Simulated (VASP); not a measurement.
TiPd:

```xyz
2
Lattice="3.1800 0.0000 0.0000 0.0000 3.1800 0.0000 0.0000 0.0000 3.1800" Properties=species:S:1:pos:R:3 pbc="T T T"
Pd    0.0000    0.0000    0.0000
Ti    1.5900    1.5900    1.5900
```

- Program: VASP 6.6.1
- Task: relaxation of cell and atoms
- Functional: PBEsol
- Dispersion: D4
- Potentials or basis: VASP PAW PBE potentials, release 64 (Pd, Ti_sv)
- Cutoff: 600 eV
- k mesh: 8 × 8 × 8
- Occupations: fermi-dirac, width 0.05 eV
- Spin: no spin polarisation

At the start: pressure -8.7 GPa; volume 16.08 Å³/atom.

Q: How do energy, volume and symmetry change on relaxing?

A: Over 4 steps the energy falls by 25.1 meV/atom and the volume is 15.20 Å³/atom (-5.5 %); space group Pm-3m (No. 221, to 0.05 Å).

Step by step:
| step | energy change (eV) | largest force (eV/Å) | pressure (GPa) | volume (Å³) |
| --- | --- | --- | --- | --- |
| 1 | 0.0000 | 0.0000 | -8.69 | 32.16 |
| 2 | 0.0432 | 0.0000 | 15.04 | 28.27 |
| 3 | -0.0502 | 0.0000 | -0.16 | 30.43 |
| 4 | -0.0502 | 0.0000 | 0.03 | 30.39 |

Final structure:
```
Pd Ti
1.0
     3.12074    0.00000    0.00000
     0.00000    3.12074    0.00000
     0.00000    0.00000    3.12074
Pd Ti
1 1
Direct
  0.00000 0.00000 0.00000
  0.50000 0.50000 0.50000
```

Caveat: the PAW data sets were made with another functional, which shifts forces and pressure a little; pairwise dispersion overbinds metals, which lowers pressure and volume.

Cost: the PBEsol+D4 cell relaxation behind this (2 atoms in its input) took 56 s on one MPI rank of Intel Xeon Platinum 8488C (Sapphire Rapids). The command was `mpirun -np 1 vasp_std > vasp.out`. The host was shared with other jobs, which can slow a run.
